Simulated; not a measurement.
**Sr₂NCl: eigenvalues along the path**

```
Sr N Cl
1.0
     1.94430    1.12254    6.96590
    -1.94430    1.12254    6.96590
     0.00000   -2.24508    6.96590
Sr N Cl
2 1 1
Direct
  0.23080 0.23080 0.23080
  0.76920 0.76920 0.76920
  0.50000 0.50000 0.50000
  0.00000 0.00000 0.00000
```

Atom numbers follow the list: Sr1, Sr2, N3, Cl4.

The cell is COD entry 1528370, as deposited and not checked against the literature; nothing was relaxed.

These are results of an electronic-structure code, DFT, PBE, all-electron LAPW, scalar-relativistic, not measurements.

Sampling and basis: a Γ-centred 9×9×9 k mesh, Fermi–Dirac smearing of 0.02 eV, basis error target 1 meV/atom, no spin polarisation.

Path points, in fractions of the reciprocal vectors: Γ (0.000, 0.000, 0.000), T (0.500, 0.500, 0.500), H2 (0.816, 0.184, 0.500), H0 (0.500, -0.184, 0.184), L (0.500, 0.000, 0.000), S0 (0.342, -0.342, 0.000), S2 (0.658, 0.000, 0.342), F (0.500, 0.000, 0.500). Levels in eV from the valence-band top; bands 25 to 44, counted from the lowest band of the run. The gap is 1.85 eV, direct at F (0.5, 0, 0.5).

```
# k(1/Å) point b25 b26 b27 b28 b29 b30 b31 b32 b33 b34 b35 b36 b37 b38 b39 b40 b41 b42 b43 b44
0.000 Γ -17.09 -15.77 -15.77 -15.76 -15.71 -15.68 -15.68 -10.42 -5.05 -3.92 -3.92 -0.89 -0.17 -0.17 2.08 3.57 4.31 4.31 5.14 5.56
0.032 - -17.09 -15.80 -15.77 -15.77 -15.68 -15.68 -15.67 -10.42 -5.05 -3.92 -3.92 -0.90 -0.17 -0.17 2.09 3.57 4.31 4.31 5.14 5.57
0.064 - -17.09 -15.87 -15.77 -15.77 -15.68 -15.68 -15.61 -10.42 -5.04 -3.92 -3.92 -0.92 -0.17 -0.17 2.13 3.56 4.32 4.32 5.14 5.59
0.097 - -17.08 -15.93 -15.77 -15.77 -15.68 -15.68 -15.55 -10.43 -5.04 -3.92 -3.92 -0.95 -0.18 -0.18 2.19 3.55 4.34 4.34 5.13 5.63
0.129 - -17.07 -15.99 -15.77 -15.77 -15.68 -15.68 -15.50 -10.43 -5.03 -3.92 -3.92 -0.99 -0.19 -0.19 2.28 3.54 4.37 4.37 5.12 5.69
0.161 - -17.05 -16.06 -15.77 -15.77 -15.68 -15.68 -15.45 -10.44 -5.02 -3.91 -3.91 -1.04 -0.20 -0.20 2.37 3.54 4.41 4.41 5.11 5.75
0.193 - -17.03 -16.12 -15.77 -15.77 -15.68 -15.68 -15.40 -10.44 -5.01 -3.91 -3.91 -1.09 -0.21 -0.21 2.49 3.53 4.45 4.45 5.09 5.79
0.225 - -17.01 -16.18 -15.77 -15.77 -15.68 -15.68 -15.36 -10.45 -5.00 -3.91 -3.91 -1.15 -0.22 -0.22 2.60 3.53 4.49 4.49 5.06 5.69
0.258 - -16.98 -16.24 -15.77 -15.77 -15.68 -15.68 -15.32 -10.45 -4.98 -3.91 -3.91 -1.20 -0.23 -0.23 2.72 3.54 4.55 4.55 5.02 5.59
0.290 - -16.96 -16.30 -15.77 -15.77 -15.68 -15.68 -15.29 -10.46 -4.97 -3.91 -3.91 -1.25 -0.24 -0.24 2.83 3.57 4.60 4.60 4.96 5.50
0.322 - -16.93 -16.35 -15.77 -15.77 -15.68 -15.68 -15.26 -10.46 -4.96 -3.91 -3.91 -1.29 -0.25 -0.25 2.92 3.63 4.66 4.66 4.88 5.42
0.354 - -16.91 -16.39 -15.77 -15.77 -15.68 -15.68 -15.24 -10.47 -4.95 -3.90 -3.90 -1.32 -0.26 -0.26 2.98 3.70 4.71 4.71 4.78 5.36
0.387 - -16.89 -16.42 -15.77 -15.77 -15.68 -15.68 -15.22 -10.47 -4.94 -3.90 -3.90 -1.35 -0.26 -0.26 3.02 3.79 4.68 4.75 4.75 5.32
0.419 - -16.87 -16.45 -15.77 -15.77 -15.68 -15.68 -15.21 -10.47 -4.94 -3.90 -3.90 -1.36 -0.27 -0.27 3.04 3.87 4.60 4.78 4.78 5.30
0.451 T -16.87 -16.46 -15.77 -15.77 -15.68 -15.68 -15.21 -10.47 -4.94 -3.90 -3.90 -1.37 -0.27 -0.27 3.05 3.90 4.56 4.79 4.79 5.29
0.524 - -16.87 -16.45 -15.78 -15.78 -15.69 -15.68 -15.21 -10.47 -4.94 -3.93 -3.91 -1.34 -0.27 -0.26 3.07 3.92 4.43 4.80 4.90 5.16
0.597 - -16.86 -16.45 -15.79 -15.79 -15.71 -15.68 -15.23 -10.45 -4.94 -4.01 -3.92 -1.27 -0.28 -0.24 3.11 3.97 4.22 4.76 5.00 5.03
0.670 - -16.85 -16.44 -15.81 -15.80 -15.73 -15.69 -15.25 -10.43 -4.94 -4.13 -3.95 -1.17 -0.30 -0.22 3.15 4.02 4.05 4.60 5.04 5.14
0.743 - -16.84 -16.43 -15.85 -15.82 -15.75 -15.69 -15.28 -10.40 -4.94 -4.28 -3.99 -1.03 -0.33 -0.19 3.13 3.96 3.97 4.54 5.15 5.27
0.816 - -16.83 -16.42 -15.90 -15.82 -15.77 -15.71 -15.31 -10.37 -4.93 -4.43 -4.03 -0.89 -0.38 -0.16 3.05 3.82 3.98 4.63 5.30 5.44
0.889 - -16.81 -16.41 -15.94 -15.82 -15.79 -15.72 -15.36 -10.35 -4.91 -4.59 -4.09 -0.74 -0.44 -0.13 2.94 3.65 4.09 4.80 5.44 5.64
0.962 - -16.80 -16.41 -15.98 -15.82 -15.80 -15.74 -15.41 -10.32 -4.88 -4.73 -4.16 -0.60 -0.50 -0.11 2.85 3.49 4.24 4.99 5.54 5.83
1.035 - -16.79 -16.41 -16.02 -15.82 -15.81 -15.76 -15.47 -10.30 -4.86 -4.84 -4.24 -0.56 -0.48 -0.09 2.81 3.38 4.42 5.19 5.63 5.99
1.108 - -16.78 -16.42 -16.05 -15.83 -15.81 -15.76 -15.52 -10.29 -4.96 -4.80 -4.33 -0.61 -0.40 -0.07 2.82 3.31 4.61 5.38 5.71 6.09
1.180 - -16.77 -16.42 -16.08 -15.83 -15.83 -15.76 -15.56 -10.27 -5.03 -4.77 -4.43 -0.64 -0.34 -0.06 2.89 3.28 4.79 5.50 5.79 6.12
1.253 - -16.75 -16.42 -16.11 -15.86 -15.83 -15.79 -15.57 -10.26 -5.07 -4.74 -4.53 -0.64 -0.32 -0.05 3.01 3.31 4.92 5.47 5.90 6.11
1.326 - -16.73 -16.41 -16.14 -15.88 -15.83 -15.83 -15.54 -10.25 -5.07 -4.72 -4.64 -0.61 -0.31 -0.04 3.16 3.38 4.98 5.29 6.04 6.07
1.399 - -16.70 -16.40 -16.18 -15.91 -15.89 -15.82 -15.51 -10.24 -5.04 -4.75 -4.71 -0.56 -0.33 -0.05 3.35 3.49 4.96 4.99 6.03 6.18
1.472 H2 -16.68 -16.38 -16.21 -15.96 -15.91 -15.81 -15.48 -10.24 -4.98 -4.85 -4.71 -0.48 -0.37 -0.05 3.54 3.63 4.66 4.89 5.98 6.31
1.495 - -16.68 -16.37 -16.21 -15.97 -15.92 -15.81 -15.47 -10.24 -4.98 -4.86 -4.71 -0.47 -0.38 -0.05 3.55 3.65 4.63 4.88 5.97 6.33
1.517 - -16.68 -16.37 -16.21 -15.97 -15.92 -15.81 -15.47 -10.24 -4.97 -4.87 -4.71 -0.47 -0.38 -0.05 3.55 3.68 4.59 4.89 5.95 6.36
1.540 - -16.67 -16.37 -16.21 -15.97 -15.92 -15.81 -15.47 -10.24 -4.97 -4.87 -4.71 -0.46 -0.39 -0.05 3.55 3.71 4.56 4.89 5.93 6.40
1.563 - -16.67 -16.37 -16.22 -15.97 -15.92 -15.81 -15.47 -10.24 -4.96 -4.88 -4.71 -0.45 -0.39 -0.05 3.55 3.73 4.53 4.89 5.91 6.44
1.585 - -16.67 -16.36 -16.22 -15.98 -15.92 -15.81 -15.47 -10.24 -4.96 -4.88 -4.71 -0.45 -0.40 -0.05 3.55 3.75 4.50 4.90 5.89 6.48
1.608 - -16.67 -16.36 -16.22 -15.98 -15.92 -15.81 -15.46 -10.24 -4.96 -4.88 -4.71 -0.44 -0.40 -0.05 3.55 3.77 4.48 4.90 5.88 6.52
1.630 - -16.67 -16.36 -16.22 -15.98 -15.92 -15.81 -15.46 -10.24 -4.96 -4.89 -4.71 -0.44 -0.40 -0.05 3.55 3.77 4.48 4.90 5.88 6.53
1.653 - -16.67 -16.36 -16.22 -15.98 -15.92 -15.81 -15.46 -10.24 -4.96 -4.88 -4.71 -0.44 -0.40 -0.05 3.55 3.77 4.48 4.90 5.88 6.52
1.675 - -16.67 -16.36 -16.22 -15.98 -15.92 -15.81 -15.47 -10.24 -4.96 -4.88 -4.71 -0.45 -0.40 -0.05 3.55 3.75 4.50 4.90 5.89 6.48
1.698 - -16.67 -16.37 -16.22 -15.97 -15.92 -15.81 -15.47 -10.24 -4.96 -4.88 -4.71 -0.45 -0.39 -0.05 3.55 3.73 4.53 4.89 5.91 6.44
1.720 - -16.67 -16.37 -16.21 -15.97 -15.92 -15.81 -15.47 -10.24 -4.97 -4.87 -4.71 -0.46 -0.39 -0.05 3.55 3.71 4.56 4.89 5.93 6.40
1.743 - -16.68 -16.37 -16.21 -15.97 -15.92 -15.81 -15.47 -10.24 -4.97 -4.87 -4.71 -0.47 -0.38 -0.05 3.55 3.68 4.59 4.89 5.95 6.36
1.766 - -16.68 -16.37 -16.21 -15.97 -15.92 -15.81 -15.47 -10.24 -4.98 -4.86 -4.71 -0.47 -0.38 -0.05 3.55 3.65 4.63 4.88 5.97 6.33
1.788 H0 -16.68 -16.38 -16.21 -15.96 -15.91 -15.81 -15.48 -10.24 -4.98 -4.85 -4.71 -0.48 -0.37 -0.05 3.54 3.63 4.66 4.89 5.98 6.31
1.831 - -16.67 -16.37 -16.22 -15.99 -15.92 -15.81 -15.46 -10.24 -4.94 -4.91 -4.72 -0.43 -0.41 -0.06 3.65 3.72 4.47 4.83 5.95 6.37
1.873 - -16.66 -16.36 -16.22 -16.03 -15.92 -15.80 -15.44 -10.24 -4.96 -4.88 -4.72 -0.46 -0.38 -0.06 3.75 3.79 4.31 4.77 5.92 6.42
1.916 - -16.65 -16.37 -16.20 -16.06 -15.92 -15.80 -15.43 -10.24 -5.01 -4.82 -4.72 -0.51 -0.33 -0.06 3.78 3.86 4.25 4.69 5.87 6.45
1.958 - -16.64 -16.38 -16.18 -16.08 -15.91 -15.80 -15.42 -10.24 -5.06 -4.75 -4.72 -0.57 -0.28 -0.06 3.67 3.96 4.31 4.60 5.82 6.46
2.000 - -16.64 -16.40 -16.16 -16.11 -15.90 -15.79 -15.41 -10.24 -5.10 -4.73 -4.68 -0.64 -0.24 -0.06 3.51 4.06 4.44 4.49 5.75 6.46
2.043 - -16.64 -16.42 -16.13 -16.13 -15.88 -15.79 -15.40 -10.25 -5.14 -4.73 -4.60 -0.71 -0.19 -0.07 3.36 4.16 4.37 4.60 5.67 6.45
2.085 - -16.64 -16.44 -16.15 -16.09 -15.86 -15.80 -15.40 -10.25 -5.18 -4.73 -4.53 -0.78 -0.16 -0.07 3.21 4.24 4.26 4.77 5.60 6.46
2.128 - -16.65 -16.45 -16.16 -16.06 -15.83 -15.80 -15.40 -10.26 -5.21 -4.72 -4.45 -0.85 -0.13 -0.07 3.07 4.11 4.35 4.95 5.54 6.46
2.170 - -16.65 -16.47 -16.18 -16.03 -15.81 -15.80 -15.40 -10.27 -5.23 -4.72 -4.39 -0.91 -0.11 -0.06 2.96 3.98 4.45 5.14 5.49 6.47
2.213 - -16.65 -16.48 -16.19 -16.00 -15.81 -15.79 -15.41 -10.27 -5.26 -4.72 -4.33 -0.97 -0.09 -0.06 2.86 3.87 4.53 5.34 5.46 6.47
2.255 - -16.66 -16.49 -16.20 -15.97 -15.82 -15.77 -15.42 -10.28 -5.27 -4.72 -4.28 -1.01 -0.07 -0.06 2.79 3.77 4.61 5.43 5.53 6.45
2.298 - -16.66 -16.49 -16.20 -15.95 -15.82 -15.75 -15.42 -10.28 -5.28 -4.72 -4.24 -1.05 -0.07 -0.06 2.73 3.70 4.67 5.41 5.73 6.39
2.340 - -16.66 -16.50 -16.21 -15.94 -15.83 -15.74 -15.43 -10.29 -5.29 -4.71 -4.22 -1.07 -0.06 -0.06 2.70 3.66 4.70 5.40 5.91 6.29
2.383 L -16.67 -16.50 -16.21 -15.93 -15.83 -15.73 -15.43 -10.29 -5.29 -4.71 -4.21 -1.08 -0.06 -0.06 2.69 3.64 4.72 5.40 6.02 6.21
2.450 - -16.67 -16.50 -16.21 -15.93 -15.83 -15.73 -15.42 -10.29 -5.28 -4.72 -4.20 -1.06 -0.07 -0.06 2.69 3.66 4.69 5.36 5.99 6.18
2.518 - -16.67 -16.48 -16.23 -15.93 -15.81 -15.73 -15.42 -10.29 -5.24 -4.73 -4.19 -1.03 -0.10 -0.06 2.72 3.69 4.64 5.25 5.89 6.11
2.585 - -16.68 -16.46 -16.23 -15.92 -15.80 -15.73 -15.40 -10.29 -5.18 -4.76 -4.18 -0.98 -0.15 -0.07 2.75 3.75 4.57 5.12 5.75 6.01
2.653 - -16.70 -16.44 -16.22 -15.91 -15.78 -15.72 -15.39 -10.30 -5.09 -4.78 -4.15 -0.91 -0.22 -0.07 2.81 3.80 4.50 4.99 5.59 5.90
2.720 - -16.73 -16.40 -16.19 -15.89 -15.76 -15.72 -15.38 -10.31 -4.97 -4.81 -4.13 -0.85 -0.30 -0.08 2.88 3.81 4.46 4.88 5.45 5.77
2.788 - -16.78 -16.36 -16.14 -15.88 -15.75 -15.71 -15.37 -10.32 -4.88 -4.80 -4.10 -0.78 -0.40 -0.09 2.98 3.73 4.47 4.80 5.32 5.63
2.855 - -16.84 -16.30 -16.09 -15.86 -15.74 -15.70 -15.38 -10.34 -4.89 -4.67 -4.07 -0.72 -0.50 -0.10 3.10 3.57 4.50 4.79 5.20 5.45
2.923 - -16.90 -16.23 -16.03 -15.84 -15.73 -15.70 -15.39 -10.36 -4.91 -4.52 -4.03 -0.69 -0.57 -0.12 3.23 3.35 4.45 4.85 5.12 5.21
2.990 - -16.95 -16.14 -15.97 -15.82 -15.72 -15.69 -15.41 -10.37 -4.95 -4.36 -4.00 -0.73 -0.54 -0.13 3.07 3.42 4.29 4.92 4.96 5.18
3.058 - -17.00 -16.06 -15.92 -15.81 -15.72 -15.69 -15.44 -10.39 -4.98 -4.22 -3.97 -0.78 -0.47 -0.14 2.80 3.59 4.11 4.74 4.97 5.34
3.125 - -17.04 -15.97 -15.87 -15.80 -15.72 -15.68 -15.49 -10.40 -5.00 -4.09 -3.95 -0.83 -0.37 -0.15 2.53 3.72 4.01 4.55 5.02 5.54
3.193 - -17.07 -15.88 -15.83 -15.78 -15.73 -15.68 -15.55 -10.41 -5.03 -4.00 -3.93 -0.86 -0.28 -0.16 2.30 3.67 4.11 4.42 5.06 5.58
3.260 - -17.09 -15.80 -15.78 -15.78 -15.74 -15.68 -15.62 -10.42 -5.04 -3.94 -3.92 -0.88 -0.20 -0.17 2.14 3.60 4.25 4.33 5.11 5.57
3.328 Γ -17.09 -15.77 -15.77 -15.76 -15.71 -15.68 -15.68 -10.42 -5.05 -3.92 -3.92 -0.89 -0.17 -0.17 2.08 3.57 4.31 4.31 5.14 5.56
3.407 - -17.09 -15.80 -15.80 -15.78 -15.75 -15.68 -15.60 -10.42 -5.04 -3.95 -3.92 -0.88 -0.21 -0.17 2.16 3.61 4.23 4.34 5.10 5.57
3.485 - -17.06 -15.90 -15.84 -15.78 -15.73 -15.68 -15.53 -10.41 -5.02 -4.03 -3.94 -0.85 -0.31 -0.16 2.38 3.73 4.04 4.45 5.05 5.51
3.564 - -17.02 -16.01 -15.89 -15.80 -15.72 -15.69 -15.47 -10.40 -4.99 -4.15 -3.97 -0.80 -0.43 -0.15 2.68 3.82 3.90 4.61 5.02 5.29
3.643 - -16.97 -16.12 -15.95 -15.82 -15.72 -15.70 -15.42 -10.38 -4.95 -4.31 -4.01 -0.74 -0.54 -0.14 3.02 3.61 4.12 4.75 4.99 5.13
3.722 - -16.90 -16.23 -16.00 -15.85 -15.72 -15.71 -15.39 -10.36 -4.91 -4.48 -4.06 -0.66 -0.62 -0.12 3.36 3.45 4.37 4.62 4.94 5.30
3.801 - -16.83 -16.31 -16.06 -15.89 -15.74 -15.71 -15.37 -10.33 -4.87 -4.65 -4.13 -0.66 -0.58 -0.11 3.34 3.69 4.39 4.64 4.86 5.61
3.880 - -16.76 -16.38 -16.11 -15.94 -15.77 -15.72 -15.36 -10.31 -4.84 -4.81 -4.20 -0.68 -0.50 -0.09 3.30 3.96 4.21 4.77 4.91 5.91
3.959 - -16.70 -16.41 -16.15 -15.99 -15.80 -15.73 -15.36 -10.29 -4.94 -4.81 -4.29 -0.67 -0.43 -0.07 3.32 4.00 4.23 4.69 5.18 6.15
4.038 - -16.67 -16.39 -16.18 -16.06 -15.83 -15.73 -15.36 -10.27 -5.04 -4.78 -4.40 -0.64 -0.37 -0.06 3.40 3.89 4.36 4.63 5.44 6.28
4.117 - -16.66 -16.34 -16.20 -16.12 -15.86 -15.75 -15.37 -10.26 -5.09 -4.76 -4.50 -0.61 -0.33 -0.06 3.54 3.80 4.40 4.59 5.68 6.27
4.196 - -16.66 -16.30 -16.21 -16.16 -15.89 -15.76 -15.39 -10.24 -5.10 -4.74 -4.62 -0.56 -0.31 -0.06 3.74 3.75 4.34 4.60 5.85 6.32
4.275 - -16.66 -16.32 -16.21 -16.12 -15.91 -15.78 -15.41 -10.24 -5.07 -4.74 -4.73 -0.51 -0.33 -0.06 3.72 3.97 4.17 4.64 5.92 6.41
4.354 - -16.65 -16.36 -16.21 -16.05 -15.92 -15.79 -15.43 -10.24 -4.99 -4.85 -4.72 -0.46 -0.38 -0.06 3.73 3.90 4.23 4.74 5.90 6.49
4.433 S0 -16.67 -16.36 -16.22 -15.98 -15.92 -15.81 -15.46 -10.24 -4.96 -4.89 -4.71 -0.44 -0.40 -0.05 3.55 3.77 4.48 4.90 5.88 6.53
4.455 - -16.67 -16.36 -16.22 -15.98 -15.92 -15.81 -15.46 -10.24 -4.95 -4.89 -4.71 -0.44 -0.41 -0.06 3.56 3.77 4.47 4.89 5.88 6.52
4.476 - -16.67 -16.36 -16.22 -15.98 -15.92 -15.81 -15.46 -10.24 -4.95 -4.89 -4.71 -0.44 -0.41 -0.06 3.58 3.76 4.47 4.88 5.89 6.49
4.498 - -16.67 -16.36 -16.22 -15.99 -15.92 -15.81 -15.46 -10.24 -4.95 -4.90 -4.71 -0.44 -0.41 -0.06 3.59 3.76 4.46 4.87 5.91 6.46
4.520 - -16.67 -16.37 -16.22 -15.99 -15.92 -15.81 -15.46 -10.24 -4.94 -4.90 -4.71 -0.43 -0.41 -0.06 3.61 3.75 4.47 4.85 5.92 6.43
4.542 - -16.67 -16.37 -16.22 -15.99 -15.92 -15.81 -15.46 -10.24 -4.94 -4.90 -4.71 -0.43 -0.41 -0.06 3.63 3.73 4.47 4.84 5.94 6.40
4.563 - -16.67 -16.37 -16.22 -15.99 -15.92 -15.81 -15.46 -10.24 -4.94 -4.91 -4.71 -0.43 -0.41 -0.06 3.64 3.73 4.47 4.84 5.95 6.38
4.585 - -16.67 -16.37 -16.22 -15.99 -15.92 -15.81 -15.46 -10.24 -4.94 -4.91 -4.72 -0.43 -0.41 -0.06 3.64 3.72 4.47 4.83 5.95 6.37
4.607 - -16.67 -16.37 -16.22 -15.99 -15.92 -15.81 -15.46 -10.24 -4.94 -4.91 -4.71 -0.43 -0.41 -0.06 3.64 3.73 4.47 4.84 5.95 6.38
4.629 - -16.67 -16.37 -16.22 -15.99 -15.92 -15.81 -15.46 -10.24 -4.94 -4.90 -4.71 -0.43 -0.41 -0.06 3.63 3.73 4.47 4.84 5.94 6.40
4.650 - -16.67 -16.37 -16.22 -15.99 -15.92 -15.81 -15.46 -10.24 -4.94 -4.90 -4.71 -0.43 -0.41 -0.06 3.61 3.75 4.47 4.85 5.92 6.43
4.672 - -16.67 -16.36 -16.22 -15.99 -15.92 -15.81 -15.46 -10.24 -4.95 -4.90 -4.71 -0.44 -0.41 -0.06 3.59 3.76 4.46 4.87 5.91 6.46
4.694 - -16.67 -16.36 -16.22 -15.98 -15.92 -15.81 -15.46 -10.24 -4.95 -4.89 -4.71 -0.44 -0.41 -0.06 3.58 3.76 4.47 4.88 5.89 6.49
4.716 - -16.67 -16.36 -16.22 -15.98 -15.92 -15.81 -15.46 -10.24 -4.95 -4.89 -4.71 -0.44 -0.41 -0.06 3.56 3.77 4.47 4.89 5.88 6.52
4.737 S2 -16.67 -16.36 -16.22 -15.98 -15.92 -15.81 -15.46 -10.24 -4.96 -4.89 -4.71 -0.44 -0.40 -0.05 3.55 3.77 4.48 4.90 5.88 6.53
4.774 - -16.69 -16.35 -16.23 -15.95 -15.91 -15.81 -15.48 -10.24 -5.01 -4.83 -4.71 -0.48 -0.38 -0.05 3.37 3.80 4.58 5.01 5.86 6.53
4.810 - -16.71 -16.33 -16.23 -15.92 -15.91 -15.82 -15.50 -10.24 -5.06 -4.77 -4.71 -0.51 -0.35 -0.05 3.20 3.82 4.68 5.13 5.84 6.53
4.847 - -16.73 -16.31 -16.24 -15.90 -15.89 -15.82 -15.52 -10.24 -5.10 -4.72 -4.70 -0.55 -0.31 -0.04 3.02 3.86 4.76 5.26 5.81 6.52
4.883 - -16.75 -16.28 -16.25 -15.90 -15.87 -15.81 -15.54 -10.24 -5.14 -4.72 -4.64 -0.58 -0.28 -0.04 2.85 3.89 4.84 5.41 5.76 6.52
4.920 - -16.78 -16.26 -16.24 -15.89 -15.85 -15.81 -15.56 -10.25 -5.18 -4.72 -4.58 -0.62 -0.24 -0.04 2.68 3.92 4.91 5.56 5.70 6.53
4.956 - -16.80 -16.27 -16.20 -15.90 -15.83 -15.80 -15.58 -10.25 -5.22 -4.73 -4.51 -0.65 -0.21 -0.03 2.53 3.96 4.98 5.64 5.71 6.55
4.993 - -16.82 -16.27 -16.17 -15.90 -15.82 -15.78 -15.60 -10.25 -5.25 -4.73 -4.45 -0.68 -0.17 -0.03 2.38 3.99 5.06 5.57 5.86 6.58
5.029 - -16.84 -16.28 -16.13 -15.90 -15.80 -15.77 -15.63 -10.25 -5.28 -4.73 -4.40 -0.71 -0.13 -0.03 2.25 4.01 5.13 5.50 6.00 6.61
5.066 - -16.85 -16.29 -16.09 -15.90 -15.79 -15.76 -15.66 -10.25 -5.31 -4.74 -4.35 -0.73 -0.10 -0.02 2.13 4.03 5.20 5.44 6.11 6.66
5.102 - -16.87 -16.29 -16.05 -15.91 -15.79 -15.75 -15.68 -10.26 -5.33 -4.74 -4.31 -0.75 -0.07 -0.02 2.04 4.04 5.27 5.39 6.20 6.71
5.139 - -16.88 -16.30 -16.01 -15.91 -15.78 -15.74 -15.70 -10.26 -5.35 -4.75 -4.27 -0.76 -0.04 -0.02 1.96 4.05 5.33 5.35 6.25 6.77
5.175 - -16.89 -16.30 -15.98 -15.91 -15.79 -15.73 -15.72 -10.26 -5.36 -4.75 -4.25 -0.77 -0.02 -0.02 1.90 4.05 5.33 5.38 6.26 6.82
5.211 - -16.89 -16.30 -15.95 -15.91 -15.79 -15.73 -15.72 -10.26 -5.37 -4.75 -4.23 -0.78 -0.02 0.00 1.86 4.05 5.31 5.42 6.26 6.83
5.248 F -16.89 -16.30 -15.94 -15.91 -15.80 -15.73 -15.72 -10.26 -5.37 -4.75 -4.23 -0.78 -0.02 0.00 1.85 4.05 5.31 5.44 6.26 6.83
```

Timing: the run behind this (4 atoms in its input) needed 92 s of wall time on one thread of Arm Neoverse V1, with a peak memory of 0.67 GiB. Launch command: `dft run input.yaml --threads 1 --pin off --max-ram 4096MiB --backend cpu --events-out ev --progress --plain --runs-dir out`. The host was shared with other jobs. The program was a development build.
